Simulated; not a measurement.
**ZnAu: the effect of functional**

The system is ZnAu.

```
Au Zn
1.0
     3.14700    0.00000    0.00000
     0.00000    3.14700    0.00000
     0.00000    0.00000    3.14700
Au Zn
1 1
Direct
  0.00000 0.00000 0.00000
  0.50000 0.50000 0.50000
```

Alike in all runs:

| Quantity | Value |
| --- | --- |
| Program | unnamed code |
| Task | band structure |
| Potentials or basis | all-electron LAPW, scalar-relativistic |
| Cutoff | 267 eV (chosen from the basis error) |
| Basis error allowed | 0.001 eV/atom |
| k mesh | 8 × 8 × 8 |
| Occupations | fermi-dirac, width 0.05 eV |
| Spin | no spin polarisation |

```csv
functional,pressure (GPa)
PBEsol,-2.2
LDA,-6.6
r2SCAN,?
```

Q: What does the run with functional r2SCAN give?

A: Pressure 0.5 GPa.

Runs at the PBE level aren't shown here.

Timing: 3 timed runs behind this (inputs of 2 atoms) took 15 to 22 s of wall time each, on one thread of AMD EPYC 7R13 (Zen 3). The hosts were shared, so the times are rough. The program was a development build.
